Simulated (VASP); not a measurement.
Crystal: ThSi2.

```
Th Si
1.0
     3.98500    0.00000    0.00000
    -1.99250    3.45111    0.00000
     0.00000    0.00000    4.22000
Th Si
1 2
Direct
  0.00000 0.00000 0.00000
  0.66667 0.33333 0.50000
  0.33333 0.66667 0.50000
```

| Item | Value |
| --- | --- |
| Program | VASP 6.6.1 |
| Task | single point |
| Functional | PBE |
| Potentials or basis | VASP PAW PBE potentials, release 64 (Th, Si) |
| Cutoff | 900 eV |
| k mesh | 8 × 8 × 7 |
| Occupations | gaussian, width 0.02 eV |
| Spin | no spin polarisation |

On this cell: pressure 7.1 GPa; largest force under 0.003 eV/Å; band gap on the k mesh none (metal or under the smearing width).

The same run follows on a disturbed copy (grid = ENCUT=900 k=8x8x7 ISMEAR=0 SIGMA=0.02 PREC=Accurate EDIFF=1e-08 LREAL=False ADDGRID=False LASPH=True; atoms moved at random, drawn with an rms of 0.1 Å):

```
Th Si
1.0
     3.98500    0.00000    0.00000
    -1.99250    3.45111    0.00000
     0.00000    0.00000    4.22000
Th Si
1 2
Direct
  0.00334 0.99014 0.01298
  0.66914 0.33349 0.52027
  0.32770 0.68215 0.48488
```

What changes?

The energy (extrapolated to zero smearing) moves by +28.6 meV/atom; pressure 7.7 GPa; largest force 1.230 eV/Å; band gap on the k mesh none (metal or under the smearing width).

Forces in eV/Å, atoms in the order of the input:
```
Th  -0.369  0.360 -0.541
Si  -0.461  0.385  0.023
Si   0.830 -0.745  0.519
```

Stress tensor (GPa, compression positive):
```
 8.55  1.15  0.29
 1.15 11.20 -0.14
 0.29 -0.14  3.30
```

Caveats: spin-orbit coupling is left out, which moves the levels of the heavy elements.

Cost: of two timed runs behind this (PBE single point; inputs of 3 atoms), the shorter took 46 s of wall time and the longer 3.6 min, on one MPI rank of Intel Xeon 6975P-C (Granite Rapids). Launch command: `mpirun -np 1 vasp_std > vasp.out`. The hosts were shared with other jobs, which can slow a run.
